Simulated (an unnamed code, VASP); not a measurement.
# MoS2: VASP beside the unnamed code

One calculation is typed for both programs; each brings its own data sets. How far apart do they land? The cell is taken from a series of runs on this material, whose earlier steps may have relaxed, scaled, displaced or heated it; both programs get it as it stands.

Method: plane waves, with VASP 6.6.1 beside it; HSE06, in unnamed-code development build.

## 1. The structure

The cell holds 3 atoms: 2 S and 1 Mo. Its edges and angles: a = 3.117 Å, b = 3.117 Å, c = 29.500 Å, α = 90.0°, β = 90.0°, γ = 120.0°. It derives from MoS2. Vacuum lies along c.

As a file:

```xyz
3
Lattice="3.1170 0.0000 0.0000 -1.5585 2.6994 0.0000 0.0000 0.0000 29.5000" Properties=species:S:1:pos:R:3
S     1.9481    0.6749   13.1858
S     1.9481    0.6749   16.3142
Mo   -1.1689    2.4745   14.7500
```

## 2. VASP: single point, HSE06

A single point takes one fixed geometry, so differences don't come from the geometry; what else differs is listed under the comparison.

Lines of VASP's logs that name or quote its potential files are left out.

The run reads the wave functions of an earlier VASP run, which isn't shown here.

Contents of INCAR:

```
SYSTEM = MoS2
PREC = Accurate
ENCUT = 400
EDIFF = 1E-06
NELM = 100
ISMEAR = 0
SIGMA = 0.01
LREAL = .FALSE.
ALGO = Normal
LHFCALC = .TRUE.
AEXX = 0.25
GGA = PE
HFSCREEN = 0.208
LASPH = .TRUE.
NBANDS = 19
PRECFOCK = Fast
LORBIT = 11
LWAVE = .FALSE.
LCHARG = .FALSE.
KPAR = 4
NCORE = 2
ISIF = 2
LDIPOL = .TRUE.
IDIPOL = 3
DIPOL = 0.5 0.5 0.5
LVHAR = .TRUE.
```

Contents of POSCAR:

```
MoS2
1.0
    3.1170218401      0.0000000000      0.0000000000
   -1.5585109201      2.6994200977      0.0000000000
    0.0000000000      0.0000000000     29.5000000000
S Mo
2 1
Direct
    0.7500003322      0.2499996678      0.4469775684
    0.7500003322      0.2499996678      0.5530224316
    0.0833336656      0.9166663344      0.4999989705
```

Contents of KPOINTS:

```
Automatic mesh
0
Gamma
6 6 1
0 0 0
```

The projector-augmented-wave data sets are S and Mo_sv (PBE family, release 64).

On the command line:

```
$ mpirun -np 8 vasp_std
```

Numbers of over 12 decimals in the logs are rounded to 6 here.

Log:

```text
[banner, memory and clock lines left out]
running    8 mpi-ranks, on    1 nodes
 distrk:  each k-point on    2 cores,    4 groups
 distr:  one band on    2 cores,    1 groups

 POSCAR found type information on POSCAR S Mo
 POSCAR found :  2 types and       3 ions
 LDA part: xc-table for (Slater+PW92), standard interpolation
 found WAVECAR, reading the header
 POSCAR, INCAR and KPOINTS ok, starting setup
 FFT: planning ... GRIDC
 FFT: planning ... GRID_SOFT
 FFT: planning ... GRID
 reading WAVECAR
 the WAVECAR file was read successfully
 initial charge from wavefunction
 entering main loop
       N       E                     dE             d eps       ncg     rms          rms(c)
DAV:   1    -0.261861779170E+02   -0.26186E+02   -0.65326E-01   300   0.560E+00    0.280E+00
DAV:   2    -0.261634278010E+02    0.22750E-01   -0.13294E-01   281   0.289E+00    0.146E+00
DAV:   3    -0.261661476822E+02   -0.27199E-02   -0.75028E-03   317   0.582E-01    0.692E-01
DAV:   4    -0.261647193406E+02    0.14283E-02   -0.62955E-03   290   0.445E-01    0.341E-01
DAV:   5    -0.261648152222E+02   -0.95882E-04   -0.92803E-04   293   0.212E-01    0.185E-01
DAV:   6    -0.261647818446E+02    0.33378E-04   -0.34073E-04   296   0.119E-01    0.109E-01
DAV:   7    -0.261647909273E+02   -0.90827E-05   -0.20197E-05   295   0.398E-02    0.542E-02
DAV:   8    -0.261647966546E+02   -0.57273E-05   -0.14232E-05   328   0.240E-02    0.266E-02
DAV:   9    -0.261648007078E+02   -0.40532E-05   -0.17706E-06   264   0.974E-03    0.167E-02
DAV:  10    -0.261648043775E+02   -0.36697E-05   -0.73790E-07   234   0.533E-03    0.955E-03
DAV:  11    -0.261648071583E+02   -0.27809E-05   -0.21930E-07   213   0.367E-03    0.512E-03
DAV:  12    -0.261648093599E+02   -0.22016E-05   -0.12040E-07   226   0.216E-03    0.294E-03
DAV:  13    -0.261648109252E+02   -0.15653E-05   -0.69940E-08   205   0.144E-03    0.189E-03
DAV:  14    -0.261648123660E+02   -0.14407E-05   -0.56067E-08   191   0.116E-03    0.128E-03
DAV:  15    -0.261648133201E+02   -0.95413E-06   -0.36712E-08   181   0.908E-04
   1 F= -.26164813E+02 E0= -.26164813E+02  d E =-.100056-136
```

Parts of OUTCAR (step 2):

```text
ion  position               nearest neighbor table
   1  0.750  0.250  0.447-   3 2.38   3 2.38   3 2.38
   2  0.750  0.250  0.553-   3 2.38   3 2.38   3 2.38
   3  0.083  0.917  0.500-   1 2.38   1 2.38   1 2.38   2 2.38   2 2.38   2 2.38

  LATTYP: Found a hexagonal cell.
 ALAT       =     3.1170218401
 C/A-ratio  =     9.4641621116

 Subroutine GETGRP returns: Found 12 space group operations
 (whereof  4 operations were pure point group operations)

The static configuration has the point symmetry C_2v.
 The point group associated with its full space group is D_3h.

 Found      7 irreducible k-points:

   k-points           NKPTS =      7   k-points in BZ     NKDIM =     36   number of bands    NBANDS=     19

   dimension x,y,z NGX =    20 NGY =   20 NGZ =  192
   dimension x,y,z NGXF=    40 NGYF=   40 NGZF=  384

   ENCUT  =  400.0 eV  29.40 Ry    5.42 a.u.   5.08  5.08 48.11*2*pi/ulx,y,z

   NELECT =      26.0000    total number of electrons

 k-points in reciprocal lattice and weights: Automatic mesh
   0.00000000  0.00000000  0.00000000       0.028
   0.16666667  0.00000000  0.00000000       0.167
   0.33333333  0.00000000  0.00000000       0.167
   0.50000000  0.00000000  0.00000000       0.083
   0.16666667  0.16666667  0.00000000       0.167
   0.33333333  0.16666667  0.00000000       0.333
   0.33333333  0.33333333  0.00000000       0.056

  exchange ACFDT corr.  =         0.00000000  see jH, gK, PRB 81, 115126

 dipolmoment           0.000000      0.000000     -0.000987 electrons x Angstroem

 average (electrostatic) potential at core
       1 -90.9415       2 -90.9420       3 -79.4656

 E-fermi :  -3.3584

 k-point     1 :       0.0000    0.0000    0.0000
  band No.  band energies     occupation
    ...
      9      -6.5438      2.00000
     10      -5.8443      2.00000
     11      -5.1472      2.00000
     12      -5.1472      2.00000
     13      -3.7728      2.00000
     14       0.1454      0.00000
     15       0.1454      0.00000
     16       0.3879      0.00000
     17       0.3879      0.00000
     18       2.4599      0.00000
    ...

 k-point     2 :       0.1667    0.0000    0.0000
  band No.  band energies     occupation
    ...
      9      -7.0045      2.00000
     10      -6.0449      2.00000
     11      -5.8167      2.00000
     12      -4.9083      2.00000
     13      -4.0516      2.00000
     14      -0.5383      0.00000
     15      -0.0836      0.00000
     16      -0.0542      0.00000
     17       0.8448      0.00000
     18       3.0650      0.00000
    ...

 k-point     3 :       0.3333    0.0000    0.0000
  band No.  band energies     occupation
    ...
      9      -8.1125      2.00000
     10      -6.7883      2.00000
     11      -5.6181      2.00000
     12      -5.0389      2.00000
     13      -4.7874      2.00000
     14      -0.5153      0.00000
     15      -0.5009      0.00000
     16       0.8404      0.00000
     17       1.6729      0.00000
     18       4.4528      0.00000
    ...

  Total        0.8105413      0.8105413     -0.5829933     -0.0000000      0.0000000     -0.0000000
  in kB        5.2318274      5.2318274     -3.7630657     -0.0000000      0.0000000     -0.0000000
  external PRESSURE =       2.2335297 kB  Pullay stress =       0.0000000 kB

  energy-cutoff  :      400.00
  volume of cell :      248.22
      direct lattice vectors                 reciprocal lattice vectors
     3.117021840  0.000000000  0.000000000     0.320819055  0.185224968  0.000000000
    -1.558510920  2.699420098  0.000000000     0.000000000  0.370449935  0.000000000
     0.000000000  0.000000000 29.500000000     0.000000000  0.000000000  0.033898305

 POSITION                                       TOTAL-FORCE (eV/Angst)
 -----------------------------------------------------------------------------------
      1.94814      0.67485     13.18584         0.000000      0.000000      0.146176
      1.94814      0.67485     16.31416        -0.000000     -0.000000     -0.146176
     -1.16888      2.47447     14.74997         0.000000     -0.000000     -0.000000
 -----------------------------------------------------------------------------------
    total drift:                                0.000007     -0.000000      0.021574

  FREE ENERGIE OF THE ION-ELECTRON SYSTEM (eV)
  ---------------------------------------------------
  free  energy   TOTEN  =       -26.1648133201 eV

  energy  without entropy=      -26.1648133201  energy(sigma->0) =      -26.16481332

 vacuum level on the upper side and lower side of the slab         2.725         2.746

 total charge
# of ion       s       p       d       tot
------------------------------------------
    1        1.359   2.362   0.000   3.721
    2        1.359   2.362   0.000   3.721
    3        2.301   6.248   3.943  12.492
--------------------------------------------------
tot          5.019  10.972   3.943  19.934

[... 3 further parts left out ...]
```

This run has no spin polarisation, so a moment on Mo, if there is one, isn't seen. The k-mesh is coarse for exact exchange; levels may shift by about 0.1 eV on a finer one.

## 3. The unnamed code: single point, HSE06

The unnamed code runs on its PAW soft_1 files.

The same cell, functional and mesh now go to the unnamed code, which takes its cutoff from its data sets.

Contents of input.yaml:

```yaml
crystal:
  lattice:
    - [3.1170218401, 0.0, 0.0]
    - [-1.5585109201, 2.6994200977, 0.0]
    - [0.0, 0.0, 29.5]
  atoms:
    - { symbol: S, position: [0.7500003322, 0.2499996678, 0.4469775684] }
    - { symbol: Mo, position: [0.0833336656, 0.9166663344, 0.4999989705] }
    - { symbol: S, position: [0.7500003322, 0.2499996678, 0.5530224316] }
  periodic: [true, true, false]
kpoints:
  mp_grid: { grid: [6, 6, 1] }
  band_path:
    path: [[0.0, 0.0, 0.0], [0.5, 0.0, 0.0], [0.3333333333, 0.3333333333, 0.0]]
    npoints: 1
hamiltonian:
  xc: hse06
  pseudopotentials: { kind: paw, paw: { folder: soft_1 } }
scf:
  occupations: { method: fixed }
  n_bands: 18
output:
  eigenvalues: true
  write_density: true
  write_potential: true
  elf: true
  volumetric_format: npy
```

On the command line:

```
$ dft run input.yaml --threads 4 --pin off --max-ram 17510MiB --backend cpu --events-out ev --progress --plain --runs-dir out
```

Log:

```text
Warning: the atoms were moved onto the symmetric positions of the space group found under crystal.symmetry.tolerance 1.0e-5 (fractional; no operation is sought that the atoms, as they stand in a round, miss by more than twice it, and no atom is moved by as much as it), and the run uses the moved positions. Before a round's move an operation carried an atom to 4.05e-5 Å from where it should land, the largest such dist [...]
Engine: dft (development build), aarch64-unknown-linux-gnu
Pseudopotentials: kind: paw
Pseudopotential: S, paw, valence charge 6, recommended cutoff 420 eV (normal), soft_1/S.paw
Pseudopotential: Mo, paw, valence charge 14, recommended cutoff 420 eV (normal), soft_1/Mo.paw
Functional definition: HSE06
  parameter a = 0.25
  parameter omega = 0.11/bohr
  exchange = pbe_x - a*pbe_x_sr(omega) + a*exact_x_sr(omega)
  correlation = pbe_c
davidson cushion auto → on  (no smearing: the cushion is to keep the highest requested band from converging to the state above it; pin scf.eigensolver.cushion to override)
Crystal: 3 atoms, lattice volume = 248.217 Å³
Basis set: ecut = 420 eV, 4803 PW (Γ)
Bands: 18, of which v1, the nominal top of the filled ones, is band 13 counted from 1 (12 counted from 0)
Symmetry: 12 space group operations
Space group: P-6m2 (ITA 187), of the structure as read, at distance tolerance 6.3e-5 Å
k-points: 7 of 36 (time reversal used)
Non-local potential: S, projectors of the file, l = 0: 2, l = 1: 2, l = 2: 1
Non-local potential: Mo, projectors of the file, l = 0: 3, l = 1: 2, l = 2: 2, l = 3: 1
PAW form: soft (Blöchl's): semilocal exchange-correlation on the pseudo side does not see the compensation charge
PAW frozen core: S, regenerated for the run's functional, and the local potential with it (the file was generated under x = pbe(κ = 0.804, μ = 0.219515), c = pbe(β = 0.066725))
PAW frozen core: Mo, regenerated for the run's functional, and the local potential with it (the file was generated under x = pbe(κ = 0.804, μ = 0.219515), c = pbe(β = 0.066725))
PAW one-centre angular grid: S, 110 points (default); XC on 64 Gauss nodes
PAW one-centre angular grid: Mo, 590 points (default); XC on 64 Gauss nodes
Initial density: superposition of atomic densities (neutral atoms: chi_scale 0, normalization atom)
Initial wavefunctions: pseudopotential atomic-orbital guess
[...]
SCF iter   4: F=—  HF=-6765.846627 eV  |F-HF|=—  |Δ(HF+E_count)|=   2.83e-3  Δρ=2.45e-4  dr2=1.05e-4  ethr=3.68e-5  ⟨swp⟩=3.0  Hψ=333  notcnv=0
SCF iter   5: F=-6765.846595 eV  HF=-6765.846603 eV  |F-HF|=7.63e-6  |Δ(HF+E_count)|=   2.39e-5  Δρ=1.02e-4  dr2=1.38e-5  ethr=4.02e-7  ⟨swp⟩=4.7  Hψ=438  notcnv=0
SCF 2 stopped early in 5 iterations: F = -6765.846595 eV  dr2 = 1.38e-5
hybrid outer 1: dexx = +5.918e-3 eV
Exchange kernel: α = 0.2500, screened, ω = 0.2079 Å⁻¹, Wigner–Seitz truncation, v(0) = 1043.9398 eV·Å³, q-mesh 6×6×1, nearest image of the exchange supercell L = 18.70 Å, pair-density grid 20×20×200, without the augmentation charges, whose exchange is taken in its separable form by FFT convolution over the k-point mesh (the finest that the files' search goes to), smooth part of the exact exchange by density-matrix convolution
Frozen-core exchange: fock
SCF iter   1: F=—  HF=-6765.853521 eV  |F-HF|=—  |Δ(HF+E_count)|=         —  Δρ=5.58e-4  dr2=8.10e-4  ethr=4.55e-6  ⟨swp⟩=3.9  Hψ=392  notcnv=0
preconditioner: auto → none  [insulator: Δε(μ)=2.403 eV  Ē_g=10.450 eV  n_scr=16 (ndim 8)  ℏωp=10.0 eV  f_vac=0.763]
SCF iter   2: F=—  HF=-6765.853520 eV  |F-HF|=—  |Δ(HF+E_count)|=   9.50e-7  Δρ=4.49e-4  dr2=1.39e-3  ethr=3.12e-6  ⟨swp⟩=3.7  Hψ=372  notcnv=0
SCF iter   3: F=—  HF=-6765.853307 eV  |F-HF|=—  |Δ(HF+E_count)|=   2.14e-4  Δρ=1.99e-4  dr2=1.09e-4  ethr=3.12e-6  ⟨swp⟩=3.0  Hψ=328  notcnv=0
iter 4 solved again at ethr=2.32e-8 eV; its pass at ethr=4.19e-7 eV (dr2=6.02e-6 eV) is discarded
SCF iter   4: F=—  HF=-6765.853284 eV  |F-HF|=—  |Δ(HF+E_count)|=   2.32e-5  Δρ=6.73e-5  dr2=5.61e-6  ethr=2.32e-8  ⟨swp⟩=3.9  Hψ=626  notcnv=0  defer=3
SCF iter   5: F=—  HF=-6765.853282 eV  |F-HF|=—  |Δ(HF+E_count)|=   1.67e-6  Δρ=1.22e-5  dr2=1.20e-7  ethr=2.16e-8  ⟨swp⟩=3.0  Hψ=295  notcnv=0  defer=1
SCF iter   6: F=-6765.853282 eV  HF=-6765.853282 eV  |F-HF|=1.03e-9  |Δ(HF+E_count)|=   2.65e-9  Δρ=1.70e-6  dr2=2.77e-9  ethr=4.62e-10  ⟨swp⟩=4.4  Hψ=423  notcnv=0  defer=2
SCF 3 converged in 6 iterations: F = -6765.853282 eV  dr2 = 2.77e-9
hybrid outer 2: dexx = +1.259e-4 eV
Exchange kernel: α = 0.2500, screened, ω = 0.2079 Å⁻¹, Wigner–Seitz truncation, v(0) = 1043.9398 eV·Å³, q-mesh 6×6×1, nearest image of the exchange supercell L = 18.70 Å, pair-density grid 20×20×200, without the augmentation charges, whose exchange is taken in its separable form by FFT convolution over the k-point mesh (the finest that the files' search goes to), smooth part of the exact exchange by density-matrix convolution
Frozen-core exchange: fock
SCF iter   1: F=—  HF=-6765.853434 eV  |F-HF|=—  |Δ(HF+E_count)|=         —  Δρ=7.12e-5  dr2=1.02e-5  ethr=9.69e-8  ⟨swp⟩=4.3  Hψ=396  notcnv=0
preconditioner: auto → none  [insulator: Δε(μ)=2.399 eV  Ē_g=10.445 eV  n_scr=16 (ndim 8)  ℏωp=10.0 eV  f_vac=0.763]
SCF iter   2: F=—  HF=-6765.853433 eV  |F-HF|=—  |Δ(HF+E_count)|=   8.87e-7  Δρ=4.74e-5  dr2=1.37e-5  ethr=3.94e-8  ⟨swp⟩=3.3  Hψ=355  notcnv=0
SCF iter   3: F=—  HF=-6765.853431 eV  |F-HF|=—  |Δ(HF+E_count)|=   1.83e-6  Δρ=2.78e-5  dr2=3.01e-6  ethr=3.94e-8  ⟨swp⟩=3.0  Hψ=331  notcnv=0
SCF iter   4: F=—  HF=-6765.853430 eV  |F-HF|=—  |Δ(HF+E_count)|=   5.46e-7  Δρ=1.11e-5  dr2=3.18e-7  ethr=1.16e-8  ⟨swp⟩=2.4  Hψ=283  notcnv=0
iter 5 solved again at ethr=1.42e-11 eV; its pass at ethr=1.22e-9 eV (dr2=3.69e-9 eV) is discarded
SCF iter   5: F=-6765.853430 eV  HF=-6765.853430 eV  |F-HF|=1.53e-9  |Δ(HF+E_count)|=   5.77e-8  Δρ=1.92e-6  dr2=3.52e-9  ethr=1.42e-11  ⟨swp⟩=4.4  Hψ=745  notcnv=0
SCF 4 converged in 5 iterations: F = -6765.853430 eV  dr2 = 3.52e-9
hybrid outer 3: dexx = +4.374e-6 eV, Δε = 3.70e-3 eV (about 8.47e-4 eV left of the loop's levels)
Exchange kernel: α = 0.2500, screened, ω = 0.2079 Å⁻¹, Wigner–Seitz truncation, v(0) = 1043.9398 eV·Å³, q-mesh 6×6×1, nearest image of the exchange supercell L = 18.70 Å, pair-density grid 20×20×200, without the augmentation charges, whose exchange is taken in its separable form by FFT convolution over the k-point mesh (the finest that the files' search goes to), smooth part of the exact exchange by density-matrix convolution
Frozen-core exchange: fock
SCF iter   1: F=—  HF=-6765.853436 eV  |F-HF|=—  |Δ(HF+E_count)|=         —  Δρ=1.57e-5  dr2=3.74e-7  ethr=3.85e-9  ⟨swp⟩=5.1  Hψ=402  notcnv=0
preconditioner: auto → none  [insulator: Δε(μ)=2.398 eV  Ē_g=10.444 eV  n_scr=16 (ndim 8)  ℏωp=10.0 eV  f_vac=0.763]
SCF iter   2: F=—  HF=-6765.853436 eV  |F-HF|=—  |Δ(HF+E_count)|=   8.51e-8  Δρ=7.97e-6  dr2=2.82e-7  ethr=1.44e-9  ⟨swp⟩=3.0  Hψ=329  notcnv=0
SCF iter   3: F=—  HF=-6765.853436 eV  |F-HF|=—  |Δ(HF+E_count)|=   5.78e-9  Δρ=6.76e-6  dr2=2.84e-7  ethr=1.08e-9  ⟨swp⟩=3.4  Hψ=345  notcnv=0
iter 4 solved again at ethr=5.14e-12 eV; its pass at ethr=1.08e-9 eV (dr2=1.34e-9 eV) is discarded
SCF iter   4: F=-6765.853436 eV  HF=-6765.853436 eV  |F-HF|=7.68e-10  |Δ(HF+E_count)|=   4.92e-8  Δρ=1.20e-6  dr2=1.46e-9  ethr=5.14e-12  ⟨swp⟩=5.1  Hψ=752  notcnv=0
SCF 5 converged in 4 iterations: F = -6765.853436 eV  dr2 = 1.46e-9
hybrid outer 4: dexx = +1.893e-7 eV, Δε = 9.75e-4 eV (about 3.27e-4 eV left of the loop's levels)
NSCF: frozen V_eff on 3 k-points
WARN: The output density's exchange-correlation potential varies sharply where the density is thin. Do not read a vacuum level from v_tot or v_xc, or from such a field of the output density. On a cell that repeats whose density bears no net charge and no dipole along the vacuum's axis use v_es (v_loc + v_h of the components); under efield.dipole_correction with no amplitude use v_es + v_field, which holds any externa [...]
hybrid SCF converged: 4 outer / 20 inner (+8 warm-up), |dexx| = 1.89e-7 eV, tail = 4.97e-8 eV
Stability not checked: this state was not tested for a lower state beside it, because the functional holds exact exchange (a hybrid, or Hartree-Fock), whose exchange loop this test does not read (fock_operator; see scf.lower_state_search)
Free energy (F): -6765.853436 eV
Frozen-core exchange: fock
Harris-Foulkes:  -6765.853436 eV  (|F-HF|=7.68e-10)
Internal energy: -6765.853436 eV  (E = F + TS)
E sigma→0 (E₀):  -6765.853436 eV
Fermi energy:    -6.321496 eV
--- Per-component energies (eV) ---
  E_band       = -622.710559
  E_kinetic    = 634.705644
  E_local      = -44996.103066  (includes V_loc(G=0)·N_el)
  E_nonlocal   = 214.287548
  E_hartree    = 22064.812712
  E_xc         = -285.452704
  E_vxc        = -309.038432  (∫ρ·V_xc dr)
  E_exx        = -64.622109  (= α·E_x^exact, valence–valence)
  E_paw        = -4435.628094  (= ΣΔE_a)
  E_vpaw       = -166.942947  (= ΣTr[D̂ρ^β])
  E_aug_tail   = 0.000044  (compensation charges beyond the density's cutoff)
  E_ewald      = 20102.808384
  E_core_change = -0.661794  (= ΣΔE_core)
  E_smearing   = -0.000000  (= −TS)
  E_closure    = 0.000000  (closes the sum)
  Σ components = -6765.853436   (vs F -6765.853436, Δ=-9.09e-13)
--- Band table (eV; the first three rows and the last of 7) ---
  k-point 0: bands = [... 9 lower, -8.6211, -7.9343, -7.9343, -6.5481, -2.6323, -2.6323, -2.3883, -2.3883, ... 1 higher]
  k-point 1: bands = [... 9 lower, -8.8330, -8.6033, -7.6815, -6.8271, -3.3169, -2.8612, -2.8386, -1.9327, ... 1 higher]
  k-point 2: bands = [... 9 lower, -9.5754, -8.3837, -7.8241, -7.5670, -3.2978, -3.2825, -1.9505, -1.1027, ... 1 higher]
  k-point 6: bands = [... 9 lower, -10.4758, -9.7577, -9.0054, -6.3215, -3.9234, -2.5020, -1.7686, -0.0586, ... 1 higher]
  the weakly bound empty levels are not read free of the cell's end (exact_exchange)
fft plans: ranked — 3 lengths (probe disabled); 26 noted on the structural route
```

It took 51 s on 4 threads of Arm Neoverse V1, shared host; peak memory 2.5 GiB.

## 4. Differences

Known differences besides the potentials themselves: exact exchange at q = 0 is treated differently, which shows on coarse meshes; VASP keeps PBE cores, the unnamed code makes them for the functional; fixed occupations in the unnamed code, narrow Gaussian smearing in VASP; the unnamed code cuts the interaction across the vacuum, VASP repeats the sheet with a dipole correction (LDIPOL); the cutoff is 420 eV in the unnamed code and 400 eV in VASP; VASP takes a coarser grid for exact exchange (PRECFOCK = Fast). Total energies have different zeros and are not compared.

The two programs side by side:

```csv
quantity,unnamed code,VASP,difference
gap on the k mesh (eV),2.398,2.400,-0.002
```

A gap on the mesh is an upper bound, since the band edges may lie between its points. Where the cell holds vacuum, a pressure given here is an average over it and none of the material.

## 5. Summary of results

```json
{"difference in gap on the k mesh (single point, HSE06)": "-0.0021 eV"}
```

The difference in gap on the k mesh is -0.0021 eV (single point, HSE06), within the 0.08 eV picked in this series as the mark of a large difference. Such differences can come from data sets, numerical settings and the points named under the comparisons, not from the functional's error against experiment.

[Lines on the potential files, build, host, timing and source positions are cut from VASP's logs without a mark.]

[Logs are printed without paths, hosts, clocks, repeated set-up lines and the standing remarks that a program may print on its own settings, such as how far it seeks lower states.]

[Hosts, paths, dates, database ids (printed as entryN), source tags and the programs' standing remarks are cut or masked in the printed files.]

[VASP runs that did not converge can be left out without a line of their own.]
